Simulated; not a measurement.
# Hf3N4: how the plane-wave cutoff moves the results

Computed with an electronic-structure code, DFT PBE, scalar-relativistic, plane waves, PAW.

```
Hf N
1.0
     1.69604    0.94078    8.36135
    -1.71963    0.89449    8.37155
    -0.05189   -2.02019    8.38808
Hf N
3 4
Direct
  0.22067 0.27248 0.19752
  0.76777 0.74764 0.82424
  0.97023 0.04131 0.99712
  0.67962 0.58101 0.61240
  0.87412 0.86341 0.88059
  0.14632 0.12520 0.12536
  0.32848 0.36305 0.41604
```

```
Γ-centred k-mesh               : 8×8×8
occupation rule                : Gaussian smearing, 0.02 eV
spin treatment                 : unpolarised
valence charge of the PAW sets : Hf 26, N 5
```

The atoms stay fixed while the plane-wave cutoff is varied. ΔE is the energy extrapolated to zero smearing, less that of the reference run (600 eV). The cell was strained and its atoms displaced at random, so that forces don't vanish. Spin–orbit coupling is left out. Pressure is positive in compression and holds a correction for the finite cutoff (Pulay stress).

Times are rough; the reference took 2.7 min on 2 threads of Intel(R) Xeon(R) Processor @ 2.50GHz (Skylake/Cascade Lake) (shared host), peak memory 1.5 GiB.

| cutoff (eV) | ΔE (meV/atom) | P (GPa) | largest change of a force component (eV/Å) | gap on mesh (eV) | plane waves at Γ | wall time (s) |
| --- | --- | --- | --- | --- | --- | --- |
| 200 | 4276 | 14.38 | 0.789 | 1.413 | 523 | 38 |
| 250 | 1000 | 14.87 | 0.473 | 1.569 | 769 | 55 |
| 300 | 204 | 13.75 | 0.349 | 1.585 | 989 | 69 |
| 350 | 40.4 | 12.94 | 0.086 | 1.601 | 1239 | 74 |
| 420 | 3.63 | 12.77 | 0.005 | 1.610 | 1653 | 97 |
| 600 | 0.00 | 12.74 | 0.000 | 1.610 | 2795 | 160 |